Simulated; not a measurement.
# Cu2Se: equation of state

How stiff is Cu2Se, and at what volume does the pressure vanish? The cell is scaled evenly, atoms carried along, and solved with LAPW, PAW and all-electron datasets made for the crystal.

Program: an electronic-structure code. Level of theory: DFT LDA, scalar-relativistic. These are calculated values, not measurements.

### Step 1. The system as given

The structure is cubic, space group F-43m (No. 216). The conventional cell has a = 5.840 Å, b = 5.840 Å, c = 5.840 Å, α = 90.00°, β = 90.00°, γ = 90.00°. Cu (site symmetry -43m) has 4 Se at 2.53 Å and 4 Cu at 2.53 Å in its first shell of neighbours. Cu (site symmetry -43m) has 4 Cu at 2.53 Å in its first shell of neighbours. Se (site symmetry -43m) is surrounded by 4 Cu at 2.53 Å.

Structure file:

```
Cu Se
1.0
     0.00000    2.92000    2.92000
     2.92000    0.00000    2.92000
     2.92000    2.92000    0.00000
Cu Se
2 1
Cartesian
  4.3800 4.3800 4.3800
  2.9200 2.9200 2.9200
  0.0000 0.0000 0.0000
```

Atoms are numbered in the order of the input: Cu1, Cu2, Se3.

### Step 2. Volume × 0.94, LAPW

The input, input.yaml:

```yaml
crystal:
  lattice:
    - [0.0, 2.8603914374, 2.8603914374]
    - [2.8603914374, 0.0, 2.8603914374]
    - [2.8603914374, 2.8603914374, 0.0]
  atoms:
    - { symbol: Cu, position: [0.75, 0.75, 0.75] }
    - { symbol: Cu, position: [0.5, 0.5, 0.5] }
    - { symbol: Se, position: [0.0, 0.0, 0.0] }
kpoints:
  mp_grid: { grid: [12, 12, 12] }
  band_path:
    path:
      - [0.0, 0.0, 0.0]
      - [-0.5, -0.5, 0.0]
      - [-0.375, -0.375, 0.25]
      - [-0.375, 0.0, 0.375]
      - [0.0, 0.0, 0.0]
      - [0.0, 0.0, 0.5]
      - [-0.5, -0.25, 0.25]
      - [-0.5, -0.5, 0.0]
    npoints: 5
scf:
  occupations: { method: fermi_dirac, width: 0.05 }
hamiltonian:
  xc: lda
  pseudopotentials: { kind: all_electron, lapw: { basis_error: 0.0005 } }
output:
  forces: true
  stress: true
  eigenvalues: true
```

Command:

```bash
> dft run input.yaml --threads 1 --pin off --max-ram 4096MiB --backend cpu --events-out ev --progress --plain --runs-dir out
```

The log of the run, cut to the lines that bear on the results:

```text
LAPW: plane waves up to 9.466 Å⁻¹, error target 5.0e-4 eV per atom; small_component_spin mean_spin; Cu in spheres of 1.239 Å, 19 of its electrons in bands, Dirac shells []; Se in spheres of 1.239 Å, 24 of its electrons in bands, Dirac shells []
[...]
Pseudopotentials: kind: all_electron
Pseudopotential: Cu, LAPW, valence charge 19, Koelling and Harmon's equation, gaussian nucleus
Pseudopotential: Se, LAPW, valence charge 24, Koelling and Harmon's equation, gaussian nucleus
Functional definition: SPW92
[...]
Crystal: 3 atoms, lattice volume = 46.807 Å³
Basis set: ecut = 341.38116103882663 eV, 645 PW (Γ), exchange–correlation at level 2
Bands: 38, of which v1, the nominal top of the filled ones, is band 31 counted from 1 (30 counted from 0)
Symmetry: 24 space group operations
Space group: F-43m (ITA 216), of the structure as read, at distance tolerance 3.6e-5 Å
k-points: 72 of 1728 (time reversal used)
[...]
SCF iter   1: F=—  HF=-155970.920174 eV  |F-HF|=—  |Δ(HF+E_count)|=         —  Δρ=4.05e-2  dr2=8.86e-1  ethr=1.43e-3  ⟨swp⟩=2.0  Hψ=17750  notcnv=0
[...]
the basis was enlarged: its passes take 252.4 KiB over the memory plan, 1 of 1 planned eigensolver slots
[...]
SCF iter  14: F=-155969.630607 eV  HF=-155969.630607 eV  |F-HF|=1.36e-8  |Δ(HF+E_count)|=   3.24e-8  Δρ=3.43e-6  dr2=5.61e-9  ethr=1.62e-11  ⟨swp⟩=2.7  Hψ=7915  notcnv=0
[...]
NSCF: frozen V_eff on 36 k-points
SCF converged after 14 iterations
Free energy (F): -155969.630607 eV
[...]
E sigma→0 (E₀):  -155969.628550 eV
Entropy (-TS):   -0.004114 eV (-1.371 meV/atom)
Fermi energy:    13.216055 eV
[...]
--- Forces (eV/Å), atoms counted from 1 ---
  atom   1  Cu    -0.00000000     0.00000000     0.00000000
  atom   2  Cu     0.00000000    -0.00000000     0.00000000
  atom   3  Se     0.00000000    -0.00000000     0.00000000
[...]
--- Stress (GPa, compression-positive) ---
       -5.244664      -0.000000      -0.000000
       -0.000000      -5.244664       0.000000
       -0.000000       0.000000      -5.244664
  P = ⅓ Tr σ = -5.2447 GPa (-52.447 kbar)
--- Band table (eV; the first three rows and the last of 72) ---
[...]
```

It took 2.4 min on 1 thread of Arm Neoverse V1, shared host; peak memory 0.55 GiB.

Result: pressure -5.24 GPa; no gap.

### Step 3. Volume × 0.94, PAW

The input, input.yaml:

```yaml
crystal:
  lattice:
    - [0.0, 2.8603914374, 2.8603914374]
    - [2.8603914374, 0.0, 2.8603914374]
    - [2.8603914374, 2.8603914374, 0.0]
  atoms:
    - { symbol: Cu, position: [0.75, 0.75, 0.75] }
    - { symbol: Cu, position: [0.5, 0.5, 0.5] }
    - { symbol: Se, position: [0.0, 0.0, 0.0] }
kpoints:
  mp_grid: { grid: [12, 12, 12] }
scf:
  occupations: { method: fermi_dirac, width: 0.05 }
hamiltonian:
  xc: lda
  pseudopotentials: { kind: paw }
output:
  forces: true
  stress: true
  eigenvalues: true
  efg: { contact_densities: true }
```

Command:

```bash
> dft run input.yaml --threads 1 --pin off --max-ram 4096MiB --backend cpu --events-out ev --progress --plain --runs-dir out
```

The log of the run, cut to the lines that bear on the results:

```text
[...]
Pseudopotentials: kind: paw
Pseudopotential: Cu, paw, valence charge 19, recommended cutoff 420 eV (normal)
Pseudopotential: Se, paw, valence charge 16, recommended cutoff 420 eV (normal)
[... 1 set-up line as earlier in the session ...]
[...]
Crystal: 3 atoms, lattice volume = 46.807 Å³
Basis set: ecut = 420 eV, 941 PW (Γ)
Bands: 33, of which v1, the nominal top of the filled ones, is band 27 counted from 1 (26 counted from 0)
[... 2 set-up lines as earlier in the session ...]
k-points: 72 of 1728 (time reversal used)
[...]
SCF iter   1: F=—  HF=-18494.514539 eV  |F-HF|=—  |Δ(HF+E_count)|=         —  Δρ=1.52e-2  dr2=5.03e-2  ethr=1.77e-3  ⟨swp⟩=5.2  Hψ=8323  notcnv=0  defer=20
[...]
  atom   1  Cu    -0.00000000     0.00000000    -0.00000000
  atom   2  Cu     0.00000000    -0.00000000    -0.00000000
  atom   3  Se    -0.00000000    -0.00000000     0.00000000
[...]
--- Stress (GPa, compression-positive) ---
       -5.238939       0.000000      -0.000000
        0.000000      -5.238939       0.000000
       -0.000000       0.000000      -5.238939
  P = ⅓ Tr σ = -5.2389 GPa (-52.389 kbar)
--- PAW observables at the nuclei: V_zz in 10²¹ V/m², potentials from the cell's mean, atoms counted from 1 ---
  atom   1  Cu V_zz =    -0.000000   η = 0.0000   by run symmetry: forbidden
            electrostatic potential = -3758.060705 V   contact ρ = 146775.029934 e/Å³
  atom   2  Cu V_zz =    -0.000000   η = 0.0000   by run symmetry: forbidden
            electrostatic potential = -3758.823116 V   contact ρ = 146765.903954 e/Å³
  atom   3  Se V_zz =    +0.000000   η = 0.0000   by run symmetry: forbidden
            electrostatic potential = -4713.282192 V   contact ρ = 261632.295282 e/Å³
--- Band table (eV; the first three rows and the last of 72) ---
[...]
```

It took 14 s on 1 thread of Arm Neoverse V1, shared host; peak memory 0.43 GiB.

This run gives: pressure -5.24 GPa; no gap.

### Step 4. Volume × 0.94, crystal datasets

Changes to input.yaml since step 3:

```diff
@@ -15,3 +15,3 @@
   xc: lda
-  pseudopotentials: { kind: paw }
+  pseudopotentials: { kind: all_electron, datasets: crystal }
 output:
```

Command:

```bash
> dft run input.yaml --threads 1 --pin off --max-ram 4096MiB --backend cpu --events-out ev --progress --plain --runs-dir out
```

The log of the run, cut to the lines that bear on the results:

```text
[...]
[... 1 set-up line as earlier in the session ...]
Pseudopotential: Cu, paw, valence charge 19, recommended cutoff 300 eV (normal), Koelling and Harmon's equation, gaussian nucleus
Pseudopotential: Se, paw, valence charge 16, recommended cutoff 300 eV (normal), Koelling and Harmon's equation, gaussian nucleus
[... 1 set-up line as earlier in the session ...]
[...]
Crystal: 3 atoms, lattice volume = 46.807 Å³
Basis set: ecut = 300 eV, 537 PW (Γ)
Bands: 18, of which v1, the nominal top of the filled ones, is band 14 counted from 1 (13 counted from 0)
[... 2 set-up lines as earlier in the session ...]
k-points: 72 of 1728 (time reversal used)
[...]
SCF iter   1: F=—  HF=-155971.097050 eV  |F-HF|=—  |Δ(HF+E_count)|=         —  Δρ=1.29e-1  dr2=6.91e0  ethr=2.56e-2  ⟨swp⟩=2.0  Hψ=6951  notcnv=0
[...]
        0.000000      -5.246341       0.000000
       -0.000000       0.000000      -5.246341
  P = ⅓ Tr σ = -5.2463 GPa (-52.463 kbar)
  It holds what live shells' own plane waves past their cutoff add
--- PAW observables at the nuclei: V_zz in 10²¹ V/m², potentials from the cell's mean, atoms counted from 1 ---
  atom   1  Cu V_zz =    -0.000000   η = 0.0000   by run symmetry: forbidden
            electrostatic potential = -3755.007286 V   contact ρ = 146844.243215 e/Å³
  atom   2  Cu V_zz =    -0.000000   η = 0.0000   by run symmetry: forbidden
            electrostatic potential = -3755.787698 V   contact ρ = 146835.101498 e/Å³
  atom   3  Se V_zz =    -0.000000   η = 0.0000   by run symmetry: forbidden
            electrostatic potential = -4709.769274 V   contact ρ = 261698.037459 e/Å³
--- Band table (eV; the first three rows and the last of 72) ---
  k-point 0: bands = ["-1.5328", "8.5902", "8.5902", "8.5902", "9.6730", "9.6730", "10.6007", "10.6007", "10.6007", "11.3945", "11.3945", "11.5307", "13.0037", "13.0037", "13.0037", "18.5936"]
[...]
```

It took 29 s on 1 thread of Arm Neoverse V1, shared host; peak memory 0.7 GiB.

Read from it: pressure -5.25 GPa; no gap.

### Step 5. Volume × 0.98, LAPW

The input, input.yaml:

```yaml
crystal:
  lattice:
    - [0.0, 2.9004020941, 2.9004020941]
    - [2.9004020941, 0.0, 2.9004020941]
    - [2.9004020941, 2.9004020941, 0.0]
  atoms:
    - { symbol: Cu, position: [0.75, 0.75, 0.75] }
    - { symbol: Cu, position: [0.5, 0.5, 0.5] }
    - { symbol: Se, position: [0.0, 0.0, 0.0] }
kpoints:
  mp_grid: { grid: [12, 12, 12] }
  band_path:
    path:
      - [0.0, 0.0, 0.0]
      - [-0.5, -0.5, 0.0]
      - [-0.375, -0.375, 0.25]
      - [-0.375, 0.0, 0.375]
      - [0.0, 0.0, 0.0]
      - [0.0, 0.0, 0.5]
      - [-0.5, -0.25, 0.25]
      - [-0.5, -0.5, 0.0]
    npoints: 5
scf:
  occupations: { method: fermi_dirac, width: 0.05 }
hamiltonian:
  xc: lda
  pseudopotentials: { kind: all_electron, lapw: { basis_error: 0.0005 } }
output:
  forces: true
  stress: true
  eigenvalues: true
```

Command:

```bash
> dft run input.yaml --threads 1 --pin off --max-ram 4096MiB --backend cpu --events-out ev --progress --plain --runs-dir out
```

The log of the run, cut to the lines that bear on the results:

```text
LAPW: plane waves up to 9.315 Å⁻¹, error target 5.0e-4 eV per atom; small_component_spin mean_spin; Cu in spheres of 1.256 Å, 19 of its electrons in bands, Dirac shells []; Se in spheres of 1.256 Å, 24 of its electrons in bands, Dirac shells []
[...]
[... 4 set-up lines as earlier in the session ...]
[...]
Crystal: 3 atoms, lattice volume = 48.798 Å³
Basis set: ecut = 330.5972935583929 eV, 645 PW (Γ), exchange–correlation at level 2
Bands: 38, of which v1, the nominal top of the filled ones, is band 31 counted from 1 (30 counted from 0)
[... 1 set-up line as earlier in the session ...]
Space group: F-43m (ITA 216), of the structure as read, at distance tolerance 3.7e-5 Å
[...]
the basis was enlarged: its passes take 240.2 KiB over the memory plan, 1 of 1 planned eigensolver slots
[...]
SCF iter  10: F=-155969.543209 eV  HF=-155969.543209 eV  |F-HF|=2.79e-8  |Δ(HF+E_count)|=   6.94e-8  Δρ=2.84e-6  dr2=5.95e-9  ethr=2.08e-10  ⟨swp⟩=2.0  Hψ=7788  notcnv=0
[...]
NSCF: frozen V_eff on 36 k-points
SCF converged after 10 iterations
Free energy (F): -155969.543209 eV
[...]
E sigma→0 (E₀):  -155969.541083 eV
Entropy (-TS):   -0.004253 eV (-1.418 meV/atom)
Fermi energy:    12.409840 eV
[...]
--- Forces (eV/Å), atoms counted from 1 ---
  atom   1  Cu    -0.00000000     0.00000000     0.00000000
  atom   2  Cu     0.00000000    -0.00000000    -0.00000000
  atom   3  Se     0.00000000    -0.00000000    -0.00000000
[...]
--- Stress (GPa, compression-positive) ---
       -8.668484       0.000000      -0.000000
        0.000000      -8.668484       0.000000
       -0.000000       0.000000      -8.668484
  P = ⅓ Tr σ = -8.6685 GPa (-86.685 kbar)
--- Band table (eV; the first three rows and the last of 72) ---
[...]
```

Run time: 1.8 min. Hardware: 1 thread of Arm Neoverse V1, shared host; peak memory 0.53 GiB.

Result: pressure -8.67 GPa; no gap.

### Step 6. Volume × 0.98, PAW

The input, input.yaml:

```yaml
crystal:
  lattice:
    - [0.0, 2.9004020941, 2.9004020941]
    - [2.9004020941, 0.0, 2.9004020941]
    - [2.9004020941, 2.9004020941, 0.0]
  atoms:
    - { symbol: Cu, position: [0.75, 0.75, 0.75] }
    - { symbol: Cu, position: [0.5, 0.5, 0.5] }
    - { symbol: Se, position: [0.0, 0.0, 0.0] }
kpoints:
  mp_grid: { grid: [12, 12, 12] }
scf:
  occupations: { method: fermi_dirac, width: 0.05 }
hamiltonian:
  xc: lda
  pseudopotentials: { kind: paw }
output:
  forces: true
  stress: true
  eigenvalues: true
  efg: { contact_densities: true }
  write_density: true
  write_potential: true
  elf: true
  volumetric_format: npy
```

Command:

```bash
> dft run input.yaml --threads 1 --pin off --max-ram 4096MiB --backend cpu --events-out ev --progress --plain --runs-dir out
```

The log of the run, cut to the lines that bear on the results:

```text
[...]
[... 4 set-up lines as earlier in the session ...]
[...]
Crystal: 3 atoms, lattice volume = 48.798 Å³
Basis set: ecut = 420 eV, 941 PW (Γ)
Bands: 33, of which v1, the nominal top of the filled ones, is band 27 counted from 1 (26 counted from 0)
[... 2 set-up lines as earlier in the session ...]
k-points: 72 of 1728 (time reversal used)
[...]
SCF iter   1: F=—  HF=-18494.427899 eV  |F-HF|=—  |Δ(HF+E_count)|=         —  Δρ=1.52e-2  dr2=5.43e-2  ethr=1.77e-3  ⟨swp⟩=5.4  Hψ=8353  notcnv=0  defer=21
[...]
  atom   1  Cu    -0.00000000     0.00000000     0.00000000
  atom   2  Cu     0.00000000    -0.00000000    -0.00000000
  atom   3  Se    -0.00000000     0.00000000    -0.00000000
[...]
--- Stress (GPa, compression-positive) ---
       -8.661232       0.000000      -0.000000
       -0.000000      -8.661232       0.000000
       -0.000000       0.000000      -8.661232
  P = ⅓ Tr σ = -8.6612 GPa (-86.612 kbar)
--- PAW observables at the nuclei: V_zz in 10²¹ V/m², potentials from the cell's mean, atoms counted from 1 ---
  atom   1  Cu V_zz =    -0.000000   η = 0.0000   by run symmetry: forbidden
            electrostatic potential = -3757.379325 V   contact ρ = 146773.720370 e/Å³
  atom   2  Cu V_zz =    +0.000000   η = 0.0000   by run symmetry: forbidden
            electrostatic potential = -3758.105645 V   contact ρ = 146764.859381 e/Å³
  atom   3  Se V_zz =    +0.000000   η = 0.0000   by run symmetry: forbidden
            electrostatic potential = -4712.556487 V   contact ρ = 261633.802753 e/Å³
--- Band table (eV; the first three rows and the last of 72) ---
[...]
```

Wall time 19 s (1 thread of Arm Neoverse V1, shared host); peak memory 0.44 GiB.

In short: pressure -8.66 GPa; no gap.

### Step 7. Volume × 0.98, crystal datasets

Changes to input.yaml since step 6:

```diff
@@ -15,3 +15,3 @@
   xc: lda
-  pseudopotentials: { kind: paw }
+  pseudopotentials: { kind: all_electron, datasets: crystal }
 output:
@@ -21,5 +21 @@
   efg: { contact_densities: true }
-  write_density: true
-  write_potential: true
-  elf: true
-  volumetric_format: npy
```

Command:

```bash
> dft run input.yaml --threads 1 --pin off --max-ram 4096MiB --backend cpu --events-out ev --progress --plain --runs-dir out
```

The log of the run, cut to the lines that bear on the results:

```text
[...]
[... 2 set-up lines as earlier in the session ...]
Pseudopotential: Se, paw, valence charge 6, recommended cutoff 300 eV (normal), Koelling and Harmon's equation, gaussian nucleus
[... 1 set-up line as earlier in the session ...]
[...]
Crystal: 3 atoms, lattice volume = 48.798 Å³
Basis set: ecut = 300 eV, 561 PW (Γ)
Bands: 18, of which v1, the nominal top of the filled ones, is band 14 counted from 1 (13 counted from 0)
[... 2 set-up lines as earlier in the session ...]
k-points: 72 of 1728 (time reversal used)
[...]
SCF iter   1: F=—  HF=-155971.001627 eV  |F-HF|=—  |Δ(HF+E_count)|=         —  Δρ=1.23e-1  dr2=6.80e0  ethr=2.49e-2  ⟨swp⟩=2.1  Hψ=6937  notcnv=0
[...]
        0.000000      -8.664934       0.000000
       -0.000000       0.000000      -8.664934
  P = ⅓ Tr σ = -8.6649 GPa (-86.649 kbar)
  It holds what live shells' own plane waves past their cutoff add
--- PAW observables at the nuclei: V_zz in 10²¹ V/m², potentials from the cell's mean, atoms counted from 1 ---
  atom   1  Cu V_zz =    -0.000000   η = 0.0000   by run symmetry: forbidden
            electrostatic potential = -3754.332247 V   contact ρ = 146842.931445 e/Å³
  atom   2  Cu V_zz =    +0.000000   η = 0.0000   by run symmetry: forbidden
            electrostatic potential = -3755.076585 V   contact ρ = 146834.054274 e/Å³
  atom   3  Se V_zz =    -0.000000   η = 0.0000   by run symmetry: forbidden
            electrostatic potential = -4709.052389 V   contact ρ = 261699.519257 e/Å³
--- Band table (eV; the first three rows and the last of 72) ---
  k-point 0: bands = ["-2.0368", "8.0330", "8.0330", "8.0330", "9.0834", "9.0834", "9.9547", "9.9547", "9.9547", "10.6241", "10.6905", "10.6905", "12.2063", "12.2063", "12.2063", "17.7708"]
[...]
```

It took 31 s on 1 thread of Arm Neoverse V1, shared host; peak memory 0.66 GiB.

In short: pressure -8.66 GPa; no gap.

### Step 8. Volume × 1.01, LAPW

The input, input.yaml:

```yaml
crystal:
  lattice:
    - [0.0, 2.9297010679, 2.9297010679]
    - [2.9297010679, 0.0, 2.9297010679]
    - [2.9297010679, 2.9297010679, 0.0]
  atoms:
    - { symbol: Cu, position: [0.75, 0.75, 0.75] }
    - { symbol: Cu, position: [0.5, 0.5, 0.5] }
    - { symbol: Se, position: [0.0, 0.0, 0.0] }
kpoints:
  mp_grid: { grid: [12, 12, 12] }
  band_path:
    path:
      - [0.0, 0.0, 0.0]
      - [-0.5, -0.5, 0.0]
      - [-0.375, -0.375, 0.25]
      - [-0.375, 0.0, 0.375]
      - [0.0, 0.0, 0.0]
      - [0.0, 0.0, 0.5]
      - [-0.5, -0.25, 0.25]
      - [-0.5, -0.5, 0.0]
    npoints: 5
scf:
  occupations: { method: fermi_dirac, width: 0.05 }
hamiltonian:
  xc: lda
  pseudopotentials: { kind: all_electron, lapw: { basis_error: 0.0005 } }
output:
  forces: true
  stress: true
  eigenvalues: true
```

Command:

```bash
> dft run input.yaml --threads 1 --pin off --max-ram 4096MiB --backend cpu --events-out ev --progress --plain --runs-dir out
```

The log of the run, cut to the lines that bear on the results:

```text
LAPW: plane waves up to 9.207 Å⁻¹, error target 5.0e-4 eV per atom; small_component_spin mean_spin; Cu in spheres of 1.269 Å, 19 of its electrons in bands, Dirac shells []; Se in spheres of 1.269 Å, 24 of its electrons in bands, Dirac shells []
[...]
[... 4 set-up lines as earlier in the session ...]
[...]
Crystal: 3 atoms, lattice volume = 50.292 Å³
Basis set: ecut = 322.97352066920877 eV, 645 PW (Γ), exchange–correlation at level 2
Bands: 38, of which v1, the nominal top of the filled ones, is band 31 counted from 1 (30 counted from 0)
[... 2 set-up lines as earlier in the session ...]
[...]
the basis was enlarged: its passes take 240.2 KiB over the memory plan, 1 of 1 planned eigensolver slots
[...]
SCF iter  10: F=-155969.452577 eV  HF=-155969.452577 eV  |F-HF|=2.24e-8  |Δ(HF+E_count)|=   8.80e-8  Δρ=2.44e-6  dr2=4.28e-9  ethr=2.62e-10  ⟨swp⟩=2.0  Hψ=7788  notcnv=0
[...]
NSCF: frozen V_eff on 36 k-points
SCF converged after 10 iterations
Free energy (F): -155969.452577 eV
[...]
E sigma→0 (E₀):  -155969.450413 eV
Entropy (-TS):   -0.004329 eV (-1.443 meV/atom)
Fermi energy:    11.847891 eV
[...]
--- Forces (eV/Å), atoms counted from 1 ---
  atom   1  Cu    -0.00000000     0.00000000    -0.00000000
  atom   2  Cu     0.00000000    -0.00000000     0.00000000
  atom   3  Se     0.00000000    -0.00000000     0.00000000
[...]
--- Stress (GPa, compression-positive) ---
      -10.702253      -0.000000      -0.000000
       -0.000000     -10.702253       0.000000
       -0.000000       0.000000     -10.702253
  P = ⅓ Tr σ = -10.7023 GPa (-107.023 kbar)
--- Band table (eV; the first three rows and the last of 72) ---
[...]
```

Run time: 1.8 min. Hardware: 1 thread of Arm Neoverse V1, shared host; peak memory 0.53 GiB.

This run gives: pressure -10.70 GPa; no gap.

### Step 9. Volume × 1.01, PAW

The input, input.yaml:

```yaml
crystal:
  lattice:
    - [0.0, 2.9297010679, 2.9297010679]
    - [2.9297010679, 0.0, 2.9297010679]
    - [2.9297010679, 2.9297010679, 0.0]
  atoms:
    - { symbol: Cu, position: [0.75, 0.75, 0.75] }
    - { symbol: Cu, position: [0.5, 0.5, 0.5] }
    - { symbol: Se, position: [0.0, 0.0, 0.0] }
kpoints:
  mp_grid: { grid: [12, 12, 12] }
scf:
  occupations: { method: fermi_dirac, width: 0.05 }
hamiltonian:
  xc: lda
  pseudopotentials: { kind: paw }
output:
  forces: true
  stress: true
  eigenvalues: true
  efg: { contact_densities: true }
```

Command:

```bash
> dft run input.yaml --threads 1 --pin off --max-ram 4096MiB --backend cpu --events-out ev --progress --plain --runs-dir out
```

The log of the run, cut to the lines that bear on the results:

```text
[...]
[... 4 set-up lines as earlier in the session ...]
[...]
Crystal: 3 atoms, lattice volume = 50.292 Å³
Basis set: ecut = 420 eV, 941 PW (Γ)
Bands: 33, of which v1, the nominal top of the filled ones, is band 27 counted from 1 (26 counted from 0)
[... 2 set-up lines as earlier in the session ...]
k-points: 72 of 1728 (time reversal used)
[...]
SCF iter   1: F=—  HF=-18494.337961 eV  |F-HF|=—  |Δ(HF+E_count)|=         —  Δρ=1.52e-2  dr2=5.76e-2  ethr=1.77e-3  ⟨swp⟩=5.4  Hψ=8379  notcnv=0  defer=16
[...]
  atom   1  Cu    -0.00000000     0.00000000     0.00000000
  atom   2  Cu     0.00000000    -0.00000000    -0.00000000
  atom   3  Se    -0.00000000    -0.00000000    -0.00000000
[...]
--- Stress (GPa, compression-positive) ---
      -10.694390       0.000000      -0.000000
        0.000000     -10.694390       0.000000
        0.000000       0.000000     -10.694390
  P = ⅓ Tr σ = -10.6944 GPa (-106.944 kbar)
--- PAW observables at the nuclei: V_zz in 10²¹ V/m², potentials from the cell's mean, atoms counted from 1 ---
  atom   1  Cu V_zz =    -0.000000   η = 0.0000   by run symmetry: forbidden
            electrostatic potential = -3756.906824 V   contact ρ = 146772.795979 e/Å³
  atom   2  Cu V_zz =    -0.000000   η = 0.0000   by run symmetry: forbidden
            electrostatic potential = -3757.607167 V   contact ρ = 146764.117698 e/Å³
  atom   3  Se V_zz =    -0.000000   η = 0.0000   by run symmetry: forbidden
            electrostatic potential = -4712.053380 V   contact ρ = 261634.812831 e/Å³
--- Band table (eV; the first three rows and the last of 72) ---
[...]
```

Wall time 15 s (1 thread of Arm Neoverse V1, shared host); peak memory 0.44 GiB.

Result: pressure -10.69 GPa; no gap.

(Continued in part 2 of 2.)
